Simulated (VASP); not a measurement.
# NiO2 (C2/m) in VASP: notebook, part 2 of 2

VASP 6.6.1. Earlier steps stand in the parts before.

**3. Single point, LDA+U, collinear spin, zero start**

INCAR

```
SYSTEM = NiO2
  ALGO = Normal
  EDIFF = 1E-7
  ENCUT = 520
  ISIF = 2
  ISMEAR = 0
  ISPIN = 2
  LASPH = .True.
  LCHARG = .False.
  LDAU = .True.
  LDAUJ = 0 0
  LDAUL = 2 -1
  LDAUPRINT = 1
  LDAUTYPE = 2
  LDAUU = 2 0
  LMAXMIX = 4
  LORBIT = 11
  LREAL = .False.
  LWAVE = .False.
  MAGMOM = 0 0 0
  NBANDS = 22
  NELM = 150
  PREC = Accurate
  SIGMA = 0.05
```

KPOINTS

```
k-points
0
Gamma
  8 8 4
  0 0 0
```

POSCAR

```
NiO2
1.0
    2.4376995600     -1.4070497400      0.0000000000
    2.4376995600      1.4070497400      0.0000000000
   -1.6073197100      0.0000000000      4.5253091800
Ni O
1 2
Direct
    0.0000000000      0.0000000000      0.0000000000
    0.7380000000      0.7380000000      0.2310000000
    0.2620000000      0.2620000000      0.7690000000
```

Potentials or basis: VASP PAW LDA potentials, release 64 (Ni, O).

On the command line:

```console
$ cat potpaw_LDA.64/Ni/POTCAR potpaw_LDA.64/O/POTCAR > POTCAR
$ mpirun -np 1 vasp_std > vasp.out
```

OUTCAR:

```text
SYSTEM = NiO2
   EDIFF = 1E-7
   ENCUT = 520
   ISIF = 2
   ISMEAR = 0
   ISPIN = 2
   LASPH = .True.
   LORBIT = 11
   LREAL = .False.
   NELM = 150
   PREC = Accurate

 ion  position               nearest neighbor table
   1  0.000  0.000  0.000-   2 1.92   2 1.92   3 1.92   3 1.92   2 1.95   3 1.95
   2  0.738  0.738  0.231-   1 1.92   1 1.92   1 1.95
   3  0.262  0.262  0.769-   1 1.92   1 1.92   1 1.95

  LATTYP: Found a base centered monoclinic cell.
 ALAT       =     4.8753991200
 B/A-ratio  =     0.5772039193
 C/A-ratio  =     0.9850025755
 COS(beta)  =    -0.3346992427

  Lattice vectors:

 A1 = (   2.4376995600,  -1.4070497400,   0.0000000000)
 A2 = (   2.4376995600,   1.4070497400,   0.0000000000)
 A3 = (  -1.6073197100,   0.0000000000,   4.5253091800)

Analysis of symmetry for initial positions (statically):
=====================================================================
 Subroutine PRICEL returns:
 Original cell was already a primitive cell.

 Routine SETGRP: Setting up the symmetry group for a
 base centered monoclinic supercell.

 Subroutine GETGRP returns: Found  4 space group operations
 (whereof  4 operations were pure point group operations)
 out of a pool of  4 trial point group operations.

The static configuration has the point symmetry C_2h.

Analysis of symmetry for dynamics (positions and initial velocities):
=====================================================================
 Subroutine PRICEL returns:
 Original cell was already a primitive cell.

 Routine SETGRP: Setting up the symmetry group for a
 base centered monoclinic supercell.

 Subroutine GETGRP returns: Found  4 space group operations
 (whereof  4 operations were pure point group operations)
 out of a pool of  4 trial point group operations.

The dynamic configuration has the point symmetry C_2h.

Analysis of structural, dynamic, and magnetic symmetry:
=====================================================================
 Subroutine PRICEL returns:
 Original cell was already a primitive cell.

 Routine SETGRP: Setting up the symmetry group for a
 base centered monoclinic supercell.

 Subroutine GETGRP returns: Found  4 space group operations
 (whereof  4 operations were pure point group operations)
 out of a pool of  4 trial point group operations.

The overall configuration has the point symmetry C_2h.

 Subroutine INISYM returns: Found  4 space group operations
 (whereof  4 operations are pure point group operations),
 and found     1 'primitive' translations

----------------------------------------------------------------------------------------

                                     Primitive cell

  volume of cell :      31.0433

  direct lattice vectors                    reciprocal lattice vectors
     2.437699560 -1.407049740  0.000000000     0.205111412 -0.355353465  0.072852396
[... 123 lines left out ...]
 spin polarized calculation
 Gauss-broadening in eV      SIGMA  =   0.05
  energy-cutoff  :      520.00
  volume of cell :       31.04
 maximum number of plane-waves:       848
 NGX is ok and might be reduce to    24
   NGX = 11   NGY = 11   NGZ = 17

 number of electron      21.9999993 magnetization      -0.0000002

atom =   1  type =  1  l = 2

 onsite density matrix

spin component  1

  0.8484 -0.1747  0.0000  0.0000  0.0000
 -0.1747  0.7277  0.0000  0.0000  0.0000
  0.0000  0.0000  0.9697 -0.0013  0.0010
  0.0000  0.0000 -0.0013  0.7344  0.1769
  0.0000  0.0000  0.0010  0.1769  0.8417

spin component  2

  0.8484 -0.1747  0.0000  0.0000  0.0000
 -0.1747  0.7277  0.0000  0.0000  0.0000
  0.0000  0.0000  0.9697 -0.0013  0.0010
  0.0000  0.0000 -0.0013  0.7344  0.1769
  0.0000  0.0000  0.0010  0.1769  0.8417

 occupancies and eigenvectors

  o =  0.6032  v = -0.5803 -0.8144  0.0000  0.0000  0.0000  0.0000  0.0000  0.0000  0.0000  0.0000      0.0000  0.0000  0.0000  0.0000  0.0000  0.0000  0.0000  0.0000  0.0000  0.0000
  o =  0.6032  v =  0.0000  0.0000  0.0000  0.0000  0.0000 -0.5803 -0.8144  0.0000  0.0000  0.0000      0.0000  0.0000  0.0000  0.0000  0.0000  0.0000  0.0000  0.0000  0.0000  0.0000
  o =  0.6032  v =  0.0000  0.0000  0.0000  0.0000  0.0000  0.0000  0.0000  0.0045  0.8032 -0.5957      0.0000  0.0000  0.0000  0.0000  0.0000  0.0000  0.0000  0.0000  0.0000  0.0000
  o =  0.6032  v =  0.0000  0.0000  0.0045  0.8032 -0.5957  0.0000  0.0000  0.0000  0.0000  0.0000      0.0000  0.0000  0.0000  0.0000  0.0000  0.0000  0.0000  0.0000  0.0000  0.0000
  o =  0.9697  v =  0.0000  0.0000  1.0000 -0.0083 -0.0036  0.0000  0.0000  0.0000  0.0000  0.0000      0.0000  0.0000  0.0000  0.0000  0.0000  0.0000  0.0000  0.0000  0.0000  0.0000
  o =  0.9697  v =  0.0000  0.0000  0.0000  0.0000  0.0000  0.0000  0.0000  1.0000 -0.0083 -0.0036      0.0000  0.0000  0.0000  0.0000  0.0000  0.0000  0.0000  0.0000  0.0000  0.0000
  o =  0.9729  v =  0.0000  0.0000  0.0078  0.5956  0.8032  0.0000  0.0000  0.0000  0.0000  0.0000      0.0000  0.0000  0.0000  0.0000  0.0000  0.0000  0.0000  0.0000  0.0000  0.0000
  o =  0.9729  v =  0.0000  0.0000  0.0000  0.0000  0.0000  0.0000  0.0000  0.0078  0.5956  0.8032      0.0000  0.0000  0.0000  0.0000  0.0000  0.0000  0.0000  0.0000  0.0000  0.0000
  o =  0.9729  v = -0.8144  0.5803  0.0000  0.0000  0.0000  0.0000  0.0000  0.0000  0.0000  0.0000      0.0000  0.0000  0.0000  0.0000  0.0000  0.0000  0.0000  0.0000  0.0000  0.0000
  o =  0.9729  v =  0.0000  0.0000  0.0000  0.0000  0.0000 -0.8144  0.5803  0.0000  0.0000  0.0000      0.0000  0.0000  0.0000  0.0000  0.0000  0.0000  0.0000  0.0000  0.0000  0.0000

 number of electron      21.9999993 magnetization       0.0000000

 Free energy of the ion-electron system (eV)
  ---------------------------------------------------
  ext. energy  EPLUGINS =         0.00000000
  ---------------------------------------------------
  free energy    TOTEN  =       -18.60732068 eV

  energy without entropy =      -18.60732068  energy(sigma->0) =      -18.60732068

 E-fermi :   2.4227     XC(G=0): -11.6389

 val. band max:        2.0981113955   @ k =   0.1250   0.1250   0.5000
 cond. band min:       2.9780105181   @ k =   0.2500   0.2500   0.5000
 fundamental gap:      0.8798991225
 Fermi energy:         2.4227445840

 spin component 1

 k-point     1 :       0.0000    0.0000    0.0000
  band No.  band energies     occupation
      1     -16.2969      1.00000
      2     -14.2519      1.00000
      3      -3.4971      1.00000
      4      -2.4509      1.00000
      5      -2.3869      1.00000
      6      -0.1530      1.00000
[... 1193 lines left out ...]
     21      25.6394      0.00000
     22      26.6725      0.00000

 [... further k-points ...]

------------------------ aborting loop because EDIFF is reached ----------------------------------------

  FORCE on cell =-STRESS in cart. coord.  units (eV):
  Direction    XX          YY          ZZ          XY          YZ          ZX
  --------------------------------------------------------------------------------------
  -------------------------------------------------------------------------------------
  Total       -4.7863809     -4.5934278     -5.3795275      0.0000000      0.0000000      0.4219824
  in kB     -247.0301450   -237.0716330   -277.6430689      0.0000000      0.0000000     21.7789566
  external PRESSURE =    -253.9149489 kB  Pullay stress =       0.0000000 kB

 VOLUME and BASIS-vectors are now :
 -----------------------------------------------------------------------------
  energy-cutoff  :      520.00
  volume of cell :       31.04
      direct lattice vectors                 reciprocal lattice vectors
     2.437699560 -1.407049740  0.000000000     0.205111412 -0.355353465  0.072852396
     2.437699560  1.407049740  0.000000000     0.205111412  0.355353465  0.072852396
    -1.607319710  0.000000000  4.525309180     0.000000000  0.000000000  0.220979376

 POSITION                                       TOTAL-FORCE (eV/Angst)
 -----------------------------------------------------------------------------------
      0.00000      0.00000      0.00000        -0.000000      0.000000      0.000000
      3.22675      0.00000      1.04535         0.204215      0.000000     -2.450761
      0.04133      0.00000      3.47996        -0.204215      0.000000      2.450761
 -----------------------------------------------------------------------------------
    total drift:                               -0.000000      0.000000     -0.000000

  FREE ENERGIE OF THE ION-ELECTRON SYSTEM (eV)
  ---------------------------------------------------
  free  energy   TOTEN  =       -18.6073206836 eV

  energy  without entropy=      -18.6073206836  energy(sigma->0) =      -18.60732068

 total charge

# of ion       s       p       d       tot
------------------------------------------
    1        0.461   0.688   8.214   9.363
    2        1.585   3.239   0.000   4.823
    3        1.585   3.239   0.000   4.823
--------------------------------------------------
tot          3.630   7.166   8.214  19.010

 magnetization (x)

# of ion       s       p       d       tot
------------------------------------------
    1        0.000  -0.000   0.000   0.000
    2       -0.000   0.000   0.000   0.000
    3       -0.000   0.000   0.000   0.000
--------------------------------------------------
tot         -0.000   0.000   0.000   0.000
```

OSZICAR:

```text
N       E                     dE             d eps       ncg     rms          rms(c)
DAV:   1     0.146629009938E+03    0.14663E+03   -0.10889E+04  7118   0.119E+03
DAV:   2    -0.129323085248E+02   -0.15956E+03   -0.14596E+03  7466   0.285E+02
DAV:   3    -0.250316888567E+02   -0.12099E+02   -0.11913E+02  8068   0.820E+01
DAV:   4    -0.251844382778E+02   -0.15275E+00   -0.15269E+00  7452   0.930E+00
DAV:   5    -0.251874376288E+02   -0.29994E-02   -0.29993E-02  8046   0.130E+00    0.258E+01
DAV:   6    -0.344412442521E+02   -0.92538E+01   -0.31628E+01  8236   0.145E+02    0.483E+01
DAV:   7    -0.188423978515E+02    0.15599E+02   -0.15653E+01  7902   0.831E+01    0.737E+00
DAV:   8    -0.186622264248E+02    0.18017E+00   -0.22690E+00  9178   0.282E+01    0.377E+00
DAV:   9    -0.188217245196E+02   -0.15950E+00   -0.84248E-01  8070   0.270E+01    0.454E+00
DAV:  10    -0.186275875821E+02    0.19414E+00   -0.20623E-01  7948   0.116E+01    0.149E+00
DAV:  11    -0.186060387932E+02    0.21549E-01   -0.48399E-02  8484   0.544E+00    0.118E-01
DAV:  12    -0.186073343623E+02   -0.12956E-02   -0.13245E-02  7038   0.962E-01    0.763E-02
DAV:  13    -0.186073411407E+02   -0.67784E-05   -0.15819E-04  9630   0.101E-01    0.608E-02
DAV:  14    -0.186073229441E+02    0.18197E-04   -0.34484E-05  8000   0.120E-01    0.151E-02
DAV:  15    -0.186073209678E+02    0.19763E-05   -0.55932E-06  9560   0.591E-02    0.720E-03
DAV:  16    -0.186073208416E+02    0.12616E-06   -0.11848E-06  6990   0.968E-03    0.523E-03
DAV:  17    -0.186073206731E+02    0.16858E-06   -0.63352E-07  7592   0.646E-03    0.123E-03
DAV:  18    -0.186073206836E+02   -0.10546E-07   -0.46861E-08  3708   0.321E-03
   1 F= -.18607321E+02 E0= -.18607321E+02  d E =-.365357E-21  mag=    -0.0000
```

stdout:

```text
POSCAR found type information on POSCAR NiO
 POSCAR found :  2 types and       3 ions
 scaLAPACK will be used
 LDA part: xc-table for (Slater(with rela. corr.)+CA(PZ))
 , standard interpolation
 POSCAR, INCAR and KPOINTS ok, starting setup
 FFT: planning ... GRIDC
 FFT: planning ... GRID_SOFT
 FFT: planning ... GRID
 WAVECAR not read
 entering main loop
```

Run time: 87 s. Hardware: 1 thread of Intel Xeon Platinum 8488C (Sapphire Rapids), shared host; peak memory 0.2 GiB.

Results:

```
Free energy                                           : -18.6073 eV
Pressure                                              : -25.4 GPa
Largest force                                         : 2.459 eV/Å
Band gap on the k mesh                                : 0.88 eV, indirect (least direct gap 0.97 eV)
Net moment                                            : 0.00 μB per cell
Valence electrons inside the program's atomic spheres : Ni 9.36; O 4.82
```

Forces on the atoms (eV/Å):
```
Ni   0.000  0.000  0.000
O    0.204  0.000 -2.451
O   -0.204  0.000  2.451
```

Eigenvalues of the final occupation matrices:
| site | spin | trace | eigenvalues |
| --- | --- | --- | --- |
| site 1 d | 1 | 4.12 | 0.60 0.60 0.97 0.97 0.97 |
| site 1 d | 2 | 4.12 | 0.60 0.60 0.97 0.97 0.97 |

Caveat: forces of over 1 eV/Å show positions far from the minimum, so gaps and moduli don't describe the material at rest.
